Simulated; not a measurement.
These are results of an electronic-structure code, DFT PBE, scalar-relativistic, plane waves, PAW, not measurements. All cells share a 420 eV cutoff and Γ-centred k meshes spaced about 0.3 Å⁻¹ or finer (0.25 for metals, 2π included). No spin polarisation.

A search over trial structures of CsH gave this relaxed cell.

```
CELL_PARAMETERS angstrom
0.00000 3.22337 3.22337
3.22337 0.00000 3.22337
3.22337 3.22337 0.00000
ATOMIC_POSITIONS crystal
Cs 0.00000 0.00000 0.00000
H 0.50000 0.50000 0.50000
```

Question: Is it a true minimum?

Answer: As far as tested, yes. The phonons on a 4×4×4 q mesh of the computed 2-atom cell show no imaginary mode. After random moves of the atoms it relaxes back. The optical modes at Γ lie at 351 cm⁻¹ without the long-range field that lifts LO modes in polar insulators, and the highest mode on the mesh lies at 665 cm⁻¹. The cell is of the rock salt type. Cs has 6 H at 3.22 Å; H has 6 Cs at 3.22 Å. It has the structure into which a cell as deposited in COD relaxes.

Wall-clock times, where recorded: PBE cell relaxation (3 runs, 2 atoms), 3 to 6 s each on one thread; PBE phonon run, 89 s on 3 threads. They ran on Arm Neoverse V1. This isn't a like-for-like benchmark. The hosts were shared, so the times are rough. The program was a development build.
